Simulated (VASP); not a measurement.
Set up this calculation in VASP 6.6.1, as the native input.

| Item | Value |
| --- | --- |
| Task | relaxation of cell and atoms |
| Functional | PBE |
| Potentials or basis | VASP PAW PBE potentials, release 64 (Ni) |
| Cutoff | 520 eV |
| k mesh | 20 × 20 × 20 |
| Occupations | gaussian, width 0.1 eV |
| Spin | no spin polarisation |
| Further INCAR settings | ALGO = Normal; EDIFF = 1e-07; IBRION = 2; EDIFFG = -0.002; NSW = 80; ISIF = 3 |

The structure of Ni lies in POSCAR:

```
Ni
1.0
    0.0000000000      1.7619350000      1.7619350000
    1.7619350000      0.0000000000      1.7619350000
    1.7619350000      1.7619350000      0.0000000000
Ni
1
Direct
    0.0000000000      0.0000000000      0.0000000000
```

These files were run (other wordings do the same):

INCAR

```
ALGO = Normal
EDIFF = 1E-7
EDIFFG = -0.002
ENCUT = 520
GGA = PE
IBRION = 2
ISIF = 3
ISMEAR = 0
LASPH = True
LCHARG = False
LREAL = False
LWAVE = False
NELM = 60
NSW = 80
PREC = Accurate
SIGMA = 0.1
```

KPOINTS

```
k-points
0
Gamma
  20 20 20
```

Potentials or basis: VASP PAW PBE potentials, release 64 (Ni).

Run with:

```bash
$ cat potpaw_PBE.64/Ni/POTCAR > POTCAR
$ mpirun -np 1 vasp_std > vasp.out
```

Results of the run:

| Quantity | Value |
| --- | --- |
| Relaxed volume | 10.82 Å³/atom |
| Relaxed cell | a = 2.483 Å, b = 2.483 Å, c = 2.483 Å, α = 60.00°, β = 60.00°, γ = 60.00° |
| Space group after relaxing (to 0.05 Å) | Fm-3m (No. 225) |
| Energy gained by relaxing | 0.8 meV/atom |
| Ionic steps | 3 |
| Pressure after relaxing | 0.0 GPa |
| Band gap on the k mesh | none (metal or under the smearing width) |

Caveat: the run has no spin polarisation.

It took 46 s on 1 thread of Intel(R) Xeon(R) Platinum 8259CL CPU @ 2.50GHz (Skylake/Cascade Lake), on a shared host, peak memory 0.15 GiB.
